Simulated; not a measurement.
# K₃B₆BrO₁₀: Field gradients at the nuclei

The cell is a computed structure from the Materials Project (it need not be an observed phase), atoms as given.

```cif
data_K3B6BrO10
_symmetry_space_group_name_H-M 'R3m:H'
_symmetry_Int_Tables_number 160
_cell_length_a 10.2159
_cell_length_b 10.2159
_cell_length_c 9.0591
_cell_angle_alpha 90.000
_cell_angle_beta 90.000
_cell_angle_gamma 120.000
loop_
_atom_site_label
_atom_site_type_symbol
_atom_site_symmetry_multiplicity
_atom_site_Wyckoff_symbol
_atom_site_fract_x
_atom_site_fract_y
_atom_site_fract_z
K K 9 b 0.1527 0.8473 0.7773
B4 B 9 b 0.9125 0.0875 0.4463
B7 B 9 b 0.7019 0.8510 0.3293
Br Br 3 a 0.0000 0.0000 0.9946
O11 O 9 b 0.8870 0.7740 0.5998
O12 O 3 a 0.0000 0.0000 0.4432
O15 O 18 c 0.9991 0.2320 0.3671
```

One atom of each set is listed; the run and its k-mesh use a cell of 20 atoms with edges of 6.63, 6.63, 6.63 Å.

All values are calculated (DFT, PBE, plane waves and PAW, scalar-relativistic, 420 eV cutoff, Γ-centred 4×4×4 k-points, Fermi–Dirac smearing 0.02 eV), not measured.

V_zz is the principal component of the electric field gradient with the largest magnitude, η = (V_xx − V_yy)/V_zz and C_Q = eQV_zz/h.

K-39: I = 3/2, Q = 60.30 mb; ¹¹B: I = 3/2, Q = 40.59 mb; ⁸¹Br: I = 3/2, Q = 257.9 mb; O-17: I = 5/2, Q = -25.58 mb. Q values from Pyykkö, Mol. Phys. 116, 1328 (2018).

| site | atoms | first shell | V_zz (10²¹ V/m²) | η | C_Q (MHz) |
| --- | --- | --- | --- | --- | --- |
| K | 3 | 6 O at 2.83–2.91 Å, 2 Br at 3.34–3.36 Å; also 2 B at 3.19 Å | 1.26 | 0.34 | 1.84 |
| B4 | 3 | 4 O at 1.46–1.55 Å | 0.65 | 0.26 | 0.640 |
| B7 | 3 | 3 O at 1.37–1.38 Å | 2.41 | 0.06 | 2.37 |
| Br | 1 | 6 K at 3.34–3.36 Å | -2.77 | 0.00 | -17.3 |
| O11 | 3 | 2 B at 1.38–1.46 Å, angle 132°; also 2 K at 2.91 Å | 10.86 | 0.81 | -6.72 |
| O12 | 1 | 3 B at 1.55 Å | -13.87 | 0.00 | 8.58 |
| O15 | 6 | 2 B at 1.37–1.47 Å, angle 125°; also 2 K at 2.83–2.84 Å | 8.55 | 0.03 | -5.29 |

An axis of threefold or higher order runs through Br and O12, so V_zz lies along it and η is zero. At B7 V_zz stands upright on the plane through its three neighbours (within 5°). At O15 V_zz runs parallel to the line that joins its two neighbours (within 2°).

Hardware: 1 thread of Arm Neoverse V1 (aarch64; 8 cores open to the job, memory cap 2.5 GiB, no GPU), a shared host with a load of 0.3 a core. Wall time 45 s, CPU time 45 s, peak memory 0.54 GiB.
